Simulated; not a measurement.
**BiTeBr: a line through an energy map**

Aim: follow the energy of BiTeBr (P3m1, No. 156; 3 atoms in the cell) along one coordinate, volume per atom at fixed shape, with the other held at shift of Te2 along [0 0 1] = −0.12 Å.

Computed with an electronic-structure code (DFT LDA, scalar-relativistic, plane waves, PAW, unless a step's input says otherwise).

15 further runs of the same task are left out: 15 set aside as unsound or not needed.

## 1. The structure to begin with

Symmetry: P3m1, No. 156, trigonal system. The conventional cell has a = 4.228 Å, b = 4.228 Å, c = 6.325 Å, α = 90.00°, β = 90.00°, γ = 120.00°. Bi (site symmetry 3m) is surrounded by 3 Te at 2.99 Å and 3 Br at 3.07 Å. Te (site symmetry 3m) has 3 Bi at 2.99 Å as nearest neighbours. Br (site symmetry 3m) is surrounded by 3 Bi at 3.07 Å.

As a file:

```
CELL_PARAMETERS angstrom
4.22822 0.00000 0.00000
-2.11411 3.66174 0.00000
0.00000 0.00000 6.32495
ATOMIC_POSITIONS crystal
Bi 0.00000 0.00000 0.00642
Te 0.33333 0.66667 0.28024
Br 0.66667 0.33333 0.71334
```

It goes back to an entry of the Materials Project.

This cell was relaxed beforehand with the same method: volume 32.64 Å³/atom, gap on the mesh 0.92 eV.

## 2. What is varied

Atoms count from 1 in the order of the input.

The energy is mapped over a free internal coordinate and the cell.

The axes are (1) shift of Te2 along [0 0 1], its symmetry partners moved as symmetry demands (measured in the relaxed cell): 7 values from −0.36 Å; (2) volume per atom at fixed shape: 7 values from 30.03 to 35.25 Å³.

Nothing else is relaxed (all other coordinates fixed). Energies count from the relaxed crystal. Points are written as (first, second).

## 3. Grid point (−0.12 Å, 30.90 Å³)

The input, input.yaml:

```yaml
crystal:
  lattice:
    - [4.1516540737, 0.0, 0.0]
    - [-2.0758270368, 3.5954378955, 0.0]
    - [0.0, 0.0, 6.2104180786]
  atoms:
    - { symbol: Bi, position: [0.0, 0.0, 0.0064226183] }
    - { symbol: Te, position: [0.3333333333, 0.6666666667, 0.2613138557] }
    - { symbol: Br, position: [0.6666666667, 0.3333333333, 0.7133384634] }
basis:
  ecutwfc: 420
kpoints:
  mp_grid: { grid: [9, 9, 4] }
hamiltonian:
  xc: lda
scf:
  occupations: { method: gaussian, width: 0.05 }
output:
  forces: true
  stress: true
  eigenvalues: true
```

Command:

```sh
$ dft run input.yaml --threads 1 --pin off --max-ram 2048MiB --backend cpu --events-out ev --progress --plain --runs-dir out
```

The session goes on with these runs: the other points of the line.

Before running it: what results should come out? Wanted: for each run, volume per atom at fixed shape; energy; slope; pressure; largest force on an atom.

**Answer**, as computed:

```
volume per atom at fixed shape (Å³)  step  energy (meV/atom)  slope (meV/atom per Å³)  pressure (GPa)  band gap on the k-mesh (eV)  largest force on an atom (eV/Å)
                              30.03     –                 89                    −45.5             7.3                        0.987                             1.85
                              30.90     3                 55                    −32.3             5.2                        0.994                             1.51
                              31.77     4                 32                    −20.9             3.3                        0.998                             1.20
                              32.64     5                 18                    −10.9             1.8                        0.998                             0.92
                              33.51     6                 12                     −2.4             0.4                        0.996                             0.72
                              34.38     7                 14                      5.1            −0.8                        0.992                             0.59
                              35.25     8                 21                     11.6            −1.9                        0.986                             0.47
```

Energies count from the relaxed crystal. Rows without a step come from runs not printed here or follow by symmetry. Slopes come from the forces (and the stress, where the cell changes), not from differences of energies.

In words: The lowest point of the line is at 33.51 Å³, 12 meV/atom from the zero. A fit to energies and slopes at the lowest point and its two neighbours puts the minimum at 33.774 Å³, with a curvature of about 8.8 meV/atom per (Å³)². V·d²E/dV² there is about 48 GPa, a bulk modulus under this line's constraint. The highest point computed, at 30.03 Å³, lies 76 meV/atom above the lowest. This is one cut through a surface in two coordinates; the map's lowest point lies off it. These runs have no spin-orbit coupling; with Bi, Te it would split and shift bands.

The gaps are Kohn-Sham values of a semilocal functional, not quasiparticle or optical gaps. Such gaps usually fall short of the measured ones; spin-orbit coupling, left out here, narrows gaps with Bi, Te, so the two errors partly cancel.

Timing: 8 timed runs behind this (inputs of 3 atoms) needed 6.4 s to 5.4 min of wall time each (median 7.3 s), on one thread of AMD EPYC 7R13 (Zen 3). Among them: LDA single point (6 runs), 6.4 to 8.2 s each; LDA cell relaxation, 15 s. Each time covers all that its run computed. The hosts were shared with other jobs. The program was a development build.
